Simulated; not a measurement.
**Al2O3: relaxation of cell and atoms with LDA**

Al2O3:

```
Al O
1.0
     4.83556   -2.75217    0.00000
     4.83556    2.75217    0.00000
     0.00000    0.00000    4.92453
Al O
4 6
Direct
  0.00767 0.32864 0.93177
  0.67136 0.99233 0.93177
  0.32864 0.00767 0.43177
  0.99233 0.67136 0.43177
  0.21910 0.78090 0.48915
  0.10106 0.34116 0.58752
  0.65884 0.89894 0.58752
  0.34116 0.10106 0.08752
  0.89894 0.65884 0.08752
  0.78090 0.21910 0.98915
```

Measurements of this composition are mostly on another form, of space group No. 167.

| Property | Result |
| --- | --- |
| Program | unnamed code |
| Task | relaxation of cell and atoms |
| Functional | LDA |
| Potentials or basis | built-in PAW |
| Cutoff | 420 eV (not typed: the program's choice for these potentials) |
| k mesh | 6 × 6 × 6 |
| Occupations | fermi-dirac, width 0.05 eV |
| Spin | no spin polarisation |

- Relaxed volume: 12.88 Å³/atom
- Relaxed cell: a = 5.539 Å, b = 5.539 Å, c = 4.889 Å, α = 90.00°, β = 90.00°, γ = 59.16°
- Space group after relaxing (to 0.05 Å): Cmc2_1 (No. 36)
- Energy gained by relaxing: 1.7 meV/atom
- Ionic steps: 8
- Pressure after relaxing: 0.0 GPa
- Band gap on the k mesh: 4.28 eV, direct

The path:
| step | energy change (eV) | largest force (eV/Å) | volume (Å³) |
| --- | --- | --- | --- |
| 1 | 0.0000 | 0.1134 | 131.07 |
| 2 | -0.0160 | 0.0644 | 130.09 |
| 3 | -0.0258 | 0.0212 | 128.97 |
| 4 | -0.0258 | 0.0182 | 128.98 |
| 5 | -0.0261 | 0.0050 | 128.94 |
| 6 | -0.0172 | 0.0049 | 128.94 |
| 7 | -0.0179 | 0.0011 | 128.79 |
| 8 | -0.0172 | 0.0011 | 128.79 |

Final structure:
```
CELL_PARAMETERS angstrom
4.81732 -2.73419 0.00000
4.81732 2.73419 0.00000
0.00000 0.00000 4.88915
ATOMIC_POSITIONS crystal
Al 0.00648 0.32890 0.93108
Al 0.67110 0.99352 0.93108
Al 0.32890 0.00648 0.43108
Al 0.99352 0.67110 0.43108
O 0.21922 0.78078 0.49228
O 0.10143 0.34073 0.58665
O 0.65927 0.89857 0.58665
O 0.34073 0.10143 0.08665
O 0.89857 0.65927 0.08665
O 0.78078 0.21922 0.99228
```

Levels at points of the mesh, in eV from the valence-band top:
```tsv
k point	band 22	band 23	band 24	band 25	band 26	band 27
(0.00, 0.00, 0.00)	-0.50	-0.06	0.00	4.28	8.41	8.78
(0.00, 0.00, -0.50)	-0.48	-0.15	-0.15	6.70	6.70	8.11
(0.00, -0.50, 0.00)	-0.47	-0.26	-0.23	6.51	6.88	8.66
(0.00, -0.50, -0.50)	-0.50	-0.14	-0.14	7.59	7.59	8.16
(-0.50, -0.50, 0.00)	-0.68	-0.24	-0.23	6.20	7.04	8.62
(-0.50, -0.50, -0.50)	-0.78	-0.27	-0.27	7.67	7.67	7.98
```

Run time: 15 s on 4 threads of AMD EPYC 9R45 96-Core Processor (Zen 5), on a shared host, peak memory 0.52 GiB.

Caveat: the plane-wave basis is chosen anew once the cell has moved, so the energies of steps on either side of that aren't comparable; the pressure holds a Pulay correction of +0.7 GPa for the finite cutoff; the PAW data sets come from PBE, with cores solved anew for the run's functional, which leaves a small shift of forces and pressure. A k mesh can miss the band edges.
